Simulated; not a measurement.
All numbers below come from DFT PBE, scalar-relativistic, plane waves, PAW. All cells share a 420 eV cutoff and Γ-centred k meshes spaced at most about 0.3 Å⁻¹ (about 0.25 or finer for metals, 2π included). No spin polarisation.

Each guess is relaxed in cell and atoms at zero pressure, on a coarse mesh first where it starts far from rest and then on a converged one. The steps can't lower the symmetry of the start, but it can rise. Energies are static (0 K, no zero-point motion).

This guess for Sn2Ir isn't its lowest structure:

```cif
data_structure
_symmetry_space_group_name_H-M 'P 1'
_symmetry_Int_Tables_number 1
_cell_length_a 5.9107
_cell_length_b 5.9107
_cell_length_c 5.9107
_cell_angle_alpha 60.000
_cell_angle_beta 60.000
_cell_angle_gamma 60.000
_cell_volume 146.01
loop_
_atom_site_label
_atom_site_type_symbol
_atom_site_fract_x
_atom_site_fract_y
_atom_site_fract_z
_atom_site_occupancy
Sn1 Sn 0.62500 0.62500 0.62500 1
Sn2 Sn 0.62500 0.62500 0.12500 1
Sn3 Sn 0.62500 0.12500 0.62500 1
Sn4 Sn 0.12500 0.62500 0.62500 1
Ir1 Ir 0.75000 0.75000 0.75000 1
Ir2 Ir 0.50000 0.50000 0.50000 1
```

Question: What does it relax into?

Answer: Fd-3m at 24.3 Å³/atom → Fd-3m (beta-cristobalite type) at 63.2 Å³/atom. Conventional cell: a = 11.489 Å. Sn is surrounded by 2 Ir at 2.49 Å; around Ir lie 4 Sn at 2.49 Å.

```xyz
6
Lattice="0.0000 5.7445 5.7445 5.7445 0.0000 5.7445 5.7445 5.7445 0.0000" Properties=species:S:1:pos:R:3 pbc="T T T"
Sn    7.1806    7.1806    7.1806
Sn    4.3084    4.3084    7.1806
Sn    4.3084    7.1806    4.3084
Sn    7.1806    4.3084    4.3084
Ir    8.6167    8.6167    8.6167
Ir    5.7445    5.7445    5.7445
```

Question: How far does this end lie above the lowest form of Sn2Ir relaxed in the same way, and what is that form?

Answer: It lies 0.69 eV/atom above the lowest of the 6 forms computed, a structure that the Crystallography Open Database (COD) lists, of the fluorite type. Space group Fm-3m (No. 225), cubic, a = 6.436 Å. Around Sn lie 4 Ir at 2.79 Å and 6 Sn at 3.22 Å; Ir is surrounded by 8 Sn at 2.79 Å. That form has 22.2 Å³/atom and no gap on its mesh, nor has the guess's end. Counting all near atoms (those within 1.25 times the shortest distance at each site; a plus sign parts nearer from farther groups), the guess's end has Sn 2, Ir 4 and the lowest form has Sn 4+6, Ir 8.

These runs have no spin–orbit coupling, which can matter for Ir. Some candidate types were left out of the draw beforehand, so a known form may be missing.
